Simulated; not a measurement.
SrHfO₃ (started from an entry of an open crystallographic database), relaxed with r2SCAN. It is cubic, Pm-3m (No. 221); conventional cell a = 4.118 Å, 13.97 Å³ an atom. Sr is surrounded by 12 O at 2.91 Å; Hf is surrounded by 6 O at 2.06 Å; O is surrounded by 2 Hf at 2.06 Å and 4 Sr at 2.91 Å.

The axes x, y and z are those of this cell:
```xyz
5
Lattice="4.1181 0.0000 0.0000 0.0000 4.1181 0.0000 0.0000 0.0000 4.1181" Properties=species:S:1:pos:R:3 pbc="T T T"
Sr    2.0590    2.0590    2.0590
Hf    0.0000    0.0000    0.0000
O     2.0590    0.0000    0.0000
O     0.0000    2.0590    0.0000
O     0.0000    0.0000    2.0590
```

Unstrained: PBE gives an indirect gap of 3.819 eV, from R to Γ; the least direct gap is 4.012 eV at Γ. With r2SCAN the valence top lies at R and the conduction bottom at Γ, 4.371 eV higher; the smallest vertical gap, at Γ, is 4.587 eV. HSE06 gives an indirect gap of 5.358 eV, from R to Γ; the least direct gap is 5.650 eV at Γ. Meshes: PBE 6×6×6, r2SCAN 6×6×6, HSE06 4×4×4. Strains are changes of length per length. After each strain the atoms were relaxed again with r2SCAN within the symmetry that the strain leaves, so tilts or polar shifts that break it weren't tested; points keep the names that they have in the unstrained zone. No spin polarisation and no zero-point or thermal motion.

Q: One strain changed the r2SCAN stress by xx +47.05, yy +47.05, zz +47.05 GPa (compression positive) and the gap by -0.020 eV (PBE), +0.044 eV (r2SCAN), +0.173 eV (HSE06). Which kind of strain was it, and roughly how large?

A: Isotropic -5.91 % on every length. The pattern of the stress gives the kind; the size needs the stiffness, so it is an estimate.

Q: Apply biaxial -5.21 % in x and y, z held. How far does the gap move, against the unstrained cell?

A: PBE: the gap goes from 3.819 to 3.736 eV (-0.083 eV); it turns from indirect (R → Γ) to direct (Γ). r2SCAN: the gap goes from 4.371 to 4.338 eV (-0.033 eV); it turns from indirect (R → Γ) to direct (Γ). HSE06: the gap goes from 5.358 to 5.381 eV (+0.023 eV). The r2SCAN energy rises by 126.2 meV an atom.

Q: One strain changed the r2SCAN stress by xx +4.29, yy +23.81, zz +4.29 GPa (compression positive) and the gap by -0.189 eV (PBE), -0.149 eV (r2SCAN), -0.100 eV (HSE06). Which kind of strain was it, and roughly how large?

A: Uniaxial -4.95 % along y, other directions held. The pattern of the stress gives the kind; the size needs the stiffness, so it is an estimate.

Spin-orbit coupling is left out, which matters wherever the heavy atoms make up the band edges.

The meshes of the hybrids are coarse, so their gaps aren't converged to the digits shown.

Wall time of the runs with 5 atoms in the input: PBE single point (4 runs), 1.1 to 2.4 s each; r2SCAN single point (4 runs), 2.4 to 4.3 s each; HSE06 single point (4 runs), 22 to 30 s each. They ran on 4 threads of Arm Neoverse V1. Launch command: `dft run input.yaml --threads 4 --pin off --max-ram 4608MiB --backend cpu --events-out ev --progress --plain --runs-dir out`. This isn't a like-for-like benchmark. The hosts were shared with other jobs. The program was a development build.
